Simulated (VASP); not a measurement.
## HfTaCN under changes of volume

One of the cells (11.802 Å³/atom); the others are scaled copies at fixed shape and fractional positions:

```
Ta Hf N C
1.0
     1.60753    0.92811    5.27336
    -1.60753    0.92811    5.27336
     0.00000   -1.85622    5.27336
Ta Hf N C
1 1 1 1
Cartesian
  0.0000 0.0000 4.0129
  0.0000 0.0000 11.8188
  0.0000 0.0000 7.9375
  0.0000 0.0000 15.7809
```

The cell comes from a database or a generator and needn't be the stable form of this composition.

| Item | Value |
| --- | --- |
| Program | VASP 6.6.1 |
| Functional | PBEsol |
| Potentials or basis | VASP PAW PBE potentials, release 64 (Ta_pv, Hf_pv, N, C) |
| Cutoff | 520 eV |
| k mesh | 10 × 10 × 10 |
| Occupations | fermi-dirac, width 0.05 eV |
| Spin | no spin polarisation |

| volume (Å³/atom) | energy over the lowest point (meV/atom) | pressure (GPa) | largest force (eV/Å) |
| --- | --- | --- | --- |
| 10.876 | 11.09 | 10.8 | 0.489 |
| 11.107 | ? | ? | ? |
| 11.339 | 0.00 | -2.8 | 0.254 |
| 11.802 | 24.27 | -13.8 | 0.050 |
| 12.033 | 47.46 | -18.4 | 0.045 |
| 12.264 | 77.01 | -22.6 | 0.132 |

**Question.** What does the run at 11.107 Å³/atom give?

**Answer.** Energy over the lowest point 0.63 meV/atom; pressure 3.6 GPa; largest force 0.368 eV/Å.

Worked out: A Birch-Murnaghan fit of order 3 (a polynomial in V^(-2/3)) to the other rows has its minimum at 11.24 Å³/atom with B0 = V·E''(V) = 310 GPa and B' = 4.2 at fixed shape and positions, which overstates the stiffness. It gives 0.65 meV/atom at 11.107 Å³/atom, against the run's 0.63, and -dE/dV = 3.7 GPa, against 3.6.

Energies are extrapolated to zero smearing.

Caveats: the PAW data sets were made with another functional, which shifts forces and pressure a little.

Timing: 6 timed runs behind this (PBEsol equation of state; inputs of 4 atoms) took 93 s to 2.8 min of wall time each (median 2.2 min), on one MPI rank of Intel Xeon 6975P-C (Granite Rapids). Launch command: `mpirun -np 1 vasp_std > vasp.out`. The hosts were shared with other jobs.
